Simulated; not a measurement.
Method: DFT PBE, scalar-relativistic, plane waves, PAW. Settings: cutoff 420 eV, Γ-centred meshes no coarser than 0.19 Å⁻¹ for metals and 0.3 Å⁻¹ for insulators (2π included), Gaussian smearing.

All energies are static (0 K, no zero-point motion). Larger cells and other orderings weren't all tried, so the list isn't exhaustive. The k mesh leaves about 4 meV/atom of noise in metals. No run is spin-polarised.

(1) Which is lower for SiNi3, the Li3N or the Cu3Au (L1_2) structure, and by how much?

(2) Which is lower for SiNi3, the BiF3 (D0_3) or the Li3N structure, and by how much?

(3) Which is lower for SiNi3, the Cu3Au (L1_2) or the BiF3 (D0_3) structure, and by how much?

Answers

(1) The Cu3Au (L1_2) structure, by 824 meV/atom. It takes 10.8 Å³/atom against 15.2.

(2) The BiF3 (D0_3) structure, by 737 meV/atom. It takes 10.9 Å³/atom against 15.2.

(3) The Cu3Au (L1_2) structure, by 87 meV/atom. It takes 10.8 Å³/atom against 10.9.

Timing: 7 of the runs behind this (PBE cell relaxation) took 8.6 to 74 s of wall time each (median 31 s), on one thread of various Arm Neoverse and Intel Xeon processors. The hosts were shared, so the times are rough. The program was a development build.
